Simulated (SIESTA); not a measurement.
## CuI under changes of volume

One of the cells (28.515 Å³/atom); the others are scaled copies at fixed shape and fractional positions:

```
I Cu
1.0
     4.31000    0.00000    0.00000
    -2.15500    3.73257    0.00000
     0.00000    0.00000    7.09000
I Cu
2 2
Direct
  0.66667 0.33333 0.88500
  0.33333 0.66667 0.38500
  0.66667 0.33333 0.50000
  0.33333 0.66667 0.00000
```

Measurements of this composition are mostly on another form, of space group No. 216.

| Property | Result |
| --- | --- |
| Program | SIESTA 5.4.2 |
| Functional | LDA |
| Potentials or basis | PseudoDojo 0.4 standard (LDA files) |
| Basis | DZP (energy shift 0.003 Ry; two zetas on semicore shells) |
| Grid cutoff | 800 Ry |
| Energy shift | 0.003 Ry |
| k mesh | 7 × 7 × 4 |
| Occupations | fermi-dirac, width 0.05 eV |
| Spin | no spin polarisation |

```csv
volume (Å³/atom),energy over the lowest point (meV/atom),pressure (GPa),gap on the mesh (eV),largest force (eV/Å)
26.804,0.00,-1.8,1.68,0.256
27.374,?,?,?,?
27.945,19.31,-3.5,1.52,0.200
28.515,33.15,-4.2,1.45,0.175
29.085,49.28,-4.8,1.37,0.151
29.655,67.43,-5.4,1.31,0.129
30.226,87.34,-5.8,1.24,0.109
```

**Question.** What does the run at 27.374 Å³/atom give?

**Answer.** Energy over the lowest point 8.14 meV/atom; pressure -2.7 GPa; gap on the mesh 1.60 eV; largest force 0.227 eV/Å.

Worked out: A Birch-Murnaghan fit of order 3 (a polynomial in V^(-2/3)) to the other rows has no minimum within the range. It gives 8.12 meV/atom at 27.374 Å³/atom, against the run's 8.14, and -dE/dV = -2.7 GPa, against -2.7. A straight line through the other rows of the gap, of slope -3.66 eV per unit of ln V (its deformation potential), gives 1.60 eV, against the run's 1.60.

Energies are extrapolated to zero smearing.

Caveats: short orbitals over semicore shells can move pressures by several GPa; spin-orbit coupling is left out, which moves the levels of the heavy elements; an odd mesh through Γ misses points on the zone boundary, where band edges often lie; the basis of atomic orbitals isn't converged, which shifts pressures, moduli and gaps.

Cost: 7 timed runs behind this (LDA single point; inputs of 4 atoms) took 29 to 32 s of wall time each (median 31 s), on one thread of AMD EPYC 9R45 (Zen 5). Launch command of the longest: `siesta CuI.fdf > CuI.out 2>&1`. The hosts were shared with other jobs.
